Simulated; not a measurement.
CsAu (Pm-3m), two-dimensional strain map

Method: DFT r2SCAN, scalar-relativistic, plane waves, PAW. Settings: plane waves to 500 eV, k-mesh 6×6×6 (Γ-centred), Gaussian smearing 0.05 eV. Spin–orbit coupling is left out, which can shift energies with elements as heavy as these. No spin polarisation. Energies are free energies at this smearing, counted from the undisturbed cell; pressure is positive in compression.

Reference structure (as given, not relaxed at this level; it stands at 0.2 GPa):

```yaml
crystal:
  lattice:
    - [4.25800, 0.00000, 0.00000]
    - [0.00000, 4.25800, 0.00000]
    - [0.00000, 0.00000, 4.25800]
  atoms:
    - { symbol: Cs, position: [0.50000, 0.50000, 0.50000] }
    - { symbol: Au, position: [0.00000, 0.00000, 0.00000] }
```

The cell is strained by p along both x and y and by q along z, fractional coordinates fixed. Points are written (p, q).

p was sampled at -0.050, -0.025, 0.000, 0.025, 0.050 and q at -0.050, -0.025, 0.000, 0.025, 0.050.

**Question.** Where on the computed points is the energy highest, and how high?

**Answer.** At (-0.050, -0.050): 55.4 meV/atom.

**Question.** Away from (0, 0), which computed point is lowest?

**Answer.** (0.000, 0.025): 0.6 meV/atom.

The map, in meV/atom:

```
 p \ q  -0.050  -0.025  0.000  0.025  0.050
-0.050    55.4    38.8   27.0   19.8   16.9
-0.025    25.2    14.2    7.5    4.7    5.7
 0.000     9.5     2.8    0.0    0.6    4.6
 0.025     5.9     2.6    2.7    5.9   12.0
 0.050    12.6    11.7   13.9   18.9   26.5
```

Time and hardware: 25 of the runs behind this (r2SCAN single point; inputs of 2 atoms) took 4.3 to 12 s of wall time each (median 7.5 s), on one thread of Arm Neoverse V1. Launch command: `dft run input.yaml --threads 1 --pin off --max-ram 2560MiB --backend cpu --events-out ev --progress --plain --runs-dir out`. The hosts were shared, and the program was a development build.
